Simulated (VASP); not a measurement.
# Relaxed cell and band gap by functional: elements in the diamond structure

VASP 6.6.1; each system has one starting cell and one k mesh. ENCUT: 600 eV.

LDA, LDA (Hedin-Lundqvist), LDA (Wigner) run on LDA potentials, the others on PBE ones.

Volume (Å³/atom):

| Functional | C | Si | Ge | Sn |
|---|---|---|---|---|
| LDA | 5.52 | 19.72 | 22.25 | 33.94 |
| PBE | 5.69 | 20.45 | 23.94 | 36.79 |
| PBEsol | 5.62 | 20.08 | 22.86 | 34.92 |
| AM05 | 5.60 | 20.10 | 22.92 | 35.24 |
| BLYP | 5.82 | 21.21 | 25.56 | 39.59 |
| HCTH/407 (libxc) | 5.59 | 20.29 | 24.37 | 38.31 |
| LDA (Hedin-Lundqvist) | 5.52 | 19.74 | 22.27 | 33.95 |
| LDA (Wigner) | 5.66 | 20.29 | 23.09 | 34.96 |
| PBE exchange only | 6.12 | 22.80 | 28.80 | 45.09 |
| PW91 | 5.70 | 20.45 | 23.92 | 36.71 |
| RPBE | 5.77 | 20.77 | 24.61 | 38.12 |
| Slater exchange only | 5.77 | 20.98 | 23.84 | 36.41 |
| Wu-Cohen (libxc) | 5.61 | 20.06 | 22.89 | 34.93 |
| revPBE | 5.75 | 20.69 | 24.40 | 37.75 |

LDA below PBE for every system; PBEsol below PBE for every system; AM05 below PBE for every system; BLYP above PBE for every system; LDA (Hedin-Lundqvist) below PBE for every system; LDA (Wigner) below PBE for every system; PBE exchange only above PBE for every system; RPBE above PBE for every system; Wu-Cohen (libxc) below PBE for every system; revPBE above PBE for every system.

Gap, path and mesh (eV):

| Functional | C | Si | Ge | Sn |
|---|---|---|---|---|
| LDA | 4.17 | 0.44 | 0.01 | 0.00 |
| PBE | 4.12 | 0.61 | 0.00 | 0.00 |
| PBEsol | 4.03 | 0.46 | 0.00 | 0.00 |
| AM05 | 4.05 | 0.50 | 0.00 | 0.00 |
| BLYP | 4.38 | 0.89 | 0.00 | 0.00 |
| HCTH/407 (libxc) | 4.25 | 0.95 | 0.00 | 0.00 |
| LDA (Hedin-Lundqvist) | 4.16 | 0.44 | 0.01 | 0.00 |
| LDA (Wigner) | 4.04 | 0.42 | 0.00 | 0.00 |
| PBE exchange only | 4.27 | 0.99 | 0.00 | 0.00 |
| PW91 | 4.16 | 0.63 | 0.00 | 0.00 |
| RPBE | 4.09 | 0.70 | 0.00 | 0.00 |
| Slater exchange only | 3.97 | 0.42 | 0.00 | 0.00 |
| Wu-Cohen (libxc) | 4.08 | 0.47 | 0.00 | 0.00 |
| revPBE | 4.09 | 0.67 | 0.00 | 0.00 |

Limits: A zero or tiny gap at this level doesn't show that the crystal is a metal.

## Input for C under AM05

INCAR.step1:
```
PREC     = Accurate       # precision mode
ENCUT    = 600            # plane-wave cutoff, eV
EDIFF    = 1E-7           # SCF threshold, eV
ISMEAR   = 0              # smearing method
SIGMA    = 0.02           # smearing width, eV
LREAL    = False          # projectors in reciprocal space
LASPH    = True           # aspherical terms in the spheres
GGA_COMPAT= False        
ALGO     = Normal         # electronic algorithm
NELM     = 150            # most SCF steps
ISIF     = 3              # what is computed and relaxed
LWAVE    = False          # write WAVECAR
LCHARG   = False          # write CHGCAR
GGA      = AM             # functional
IBRION   = 2              # ionic algorithm
EDIFFG   = -0.005         # ionic threshold
NSW      = 60             # ionic steps
```

INCAR.step2, as INCAR.step1 but for:
```
- NSW = 60
+ NSW = 40
```

INCAR.step3, as INCAR.step2 but for:
```
- ISIF = 3
- IBRION = 2
- EDIFFG = -0.005
- NSW = 40
+ ISIF = 2
+ NBANDS = 11
```

KPOINTS:
```
k-points
0
Gamma
  10 10 10
```

KPOINTS_OPT:
```
path GXWKGLUWLK,UX
8
line-mode
reciprocal
 0.0000000000  0.0000000000  0.0000000000  G
 0.5000000000  0.0000000000  0.5000000000  X

 0.5000000000  0.0000000000  0.5000000000  X
 0.5000000000  0.2500000000  0.7500000000  W

 0.5000000000  0.2500000000  0.7500000000  W
 0.3750000000  0.3750000000  0.7500000000  K

 0.3750000000  0.3750000000  0.7500000000  K
[... 10 lines left out ...]

 0.5000000000  0.2500000000  0.7500000000  W
 0.5000000000  0.5000000000  0.5000000000  L

 0.5000000000  0.5000000000  0.5000000000  L
 0.3750000000  0.3750000000  0.7500000000  K

 0.6250000000  0.2500000000  0.6250000000  U
 0.5000000000  0.0000000000  0.5000000000  X
```

POSCAR.step1:
```
C
1.0
    0.0000000000      1.7833700000      1.7833700000
    1.7833700000      0.0000000000      1.7833700000
    1.7833700000      1.7833700000      0.0000000000
C
2
Direct
    0.7500000000      0.7500000000      0.7500000000
    0.5000000000      0.5000000000      0.5000000000
```

Commands (each step's output is kept before the next begins):
```
cat potpaw_PBE.64/C/POTCAR > POTCAR
cp INCAR.step1 INCAR
cp POSCAR.step1 POSCAR
mpirun -np 1 vasp_std > vasp.out
cp CONTCAR POSCAR
rm WAVECAR CHG
cp INCAR.step2 INCAR
mpirun -np 1 vasp_std > vasp.out
cp CONTCAR POSCAR
rm WAVECAR CHG
cp INCAR.step3 INCAR
mpirun -np 1 vasp_std > vasp.out
```

Time and hardware: 56 timed runs behind this (inputs of 2 atoms) needed 14 s to 6.5 min of wall time each (median 84 s), on 1 to 2 MPI ranks of various AMD EPYC and Intel Xeon processors. The hosts were shared with other jobs, which can slow a run.
